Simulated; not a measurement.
## CuCl2: the effect of functional

The system is CuCl2.

```
Cu Cl
1.0
    -2.26979    2.26979    6.90533
     2.26979   -2.26979    6.90533
     2.26979    2.26979   -6.90533
Cu Cl
1 2
Direct
  0.00000 0.00000 0.00000
  0.00000 0.50000 0.50000
  0.50000 0.00000 0.50000
```

Measurements of this composition are mostly on another form, of space group No. 12.

The cell isn't the ideal one: volume scaled by 1.02.

Alike in all runs:

```yaml
Program: an electronic-structure code
Task: single point
Potentials_or_basis: all-electron LAPW, scalar-relativistic
Cutoff: 282 eV (chosen from the basis error)
Basis_error_allowed: 0.002 eV/atom
k_mesh: 8 × 8 × 8
Occupations: fermi-dirac, width 0.05 eV
Spin: no spin polarisation
```

| functional | pressure (GPa) |
| --- | --- |
| LDA | ? |
| PBEsol | -1.3 |
| r2SCAN | -0.7 |

What does the run with functional LDA give?

Pressure -2.2 GPa.

Caveats: an odd number of electrons without spin polarisation forces a metal; a magnetic or distorted state may lie lower; the run has no spin polarisation.

Wall-clock times with 3 atoms in the input: PBEsol single point, 37 s; LDA single point, 44 s; r2SCAN single point, 55 s. They ran on 2 threads of AMD EPYC 7R43 (Zen 3). Each time covers all that its run computed. The hosts were shared, so the times are rough. The program was a development build.
